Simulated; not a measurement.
**A series in space group Fm-3m**

All 4 crystals share space group Fm-3m (No. 225) and the same kinds of sites, 2 atoms in the primitive cell. They are database entries and needn't be the stable phases. The set is a selection: crystals with gaps under 0.25 eV or edges off the refined points were left out. Cells are relaxed by PAW under the functional.

Quantity: Kohn-Sham band edges (the gap between refined extrema, the direct gap on the fine mesh). Level: PBEsol, all-electron LAPW, scalar-relativistic.

```json
{"crystal": "CsH", "cell (conventional)": "a = 6.250 Å", "fine k mesh": "12×12×12", "smearing (eV)": "none", "gap (eV)": "2.06", "least direct gap (eV)": "2.06", "electron conductivity mass (mₑ)": "0.437", "ε∞ without local fields (PAW)": "3.51"}
{"crystal": "CsI", "cell (conventional)": "a = 7.638 Å", "fine k mesh": "10×10×10", "smearing (eV)": "none", "gap (eV)": "3.91", "least direct gap (eV)": "3.91", "electron conductivity mass (mₑ)": "0.333", "ε∞ without local fields (PAW)": "3.26"}
{"crystal": "KF", "cell (conventional)": "a = 5.308 Å", "fine k mesh": "12×12×12", "smearing (eV)": "none", "gap (eV)": "?", "least direct gap (eV)": "?", "electron conductivity mass (mₑ)": "?", "ε∞ without local fields (PAW)": "?"}
{"crystal": "KCl", "cell (conventional)": "a = 6.243 Å", "fine k mesh": "12×12×12", "smearing (eV)": "none", "gap (eV)": "5.10", "least direct gap (eV)": "5.10", "electron conductivity mass (mₑ)": "0.435", "ε∞ without local fields (PAW)": "2.64"}
```

Q: What did the calculation give for KF?

A: gap = 6.14 eV, least direct gap = 6.14 eV, electron conductivity mass = 0.537 mₑ, ε∞ without local fields (PAW) = 2.14.

Limits of these numbers: no spin-orbit coupling on heavy atoms (CsH, CsI); semilocal gaps are low, and light masses and ε∞ follow the gap.

Run times: 12 timed runs behind this (inputs of 2 atoms) needed 3.1 to 64 s of wall time each (median 24 s), on one thread of various AMD EPYC, Arm Neoverse and Intel Xeon processors. Launch command: `dft run input.yaml --threads 1 --pin off --max-ram 3072MiB --backend cpu --events-out ev --progress --plain --runs-dir out`. The hosts were shared, so the times are rough. The program was a development build.
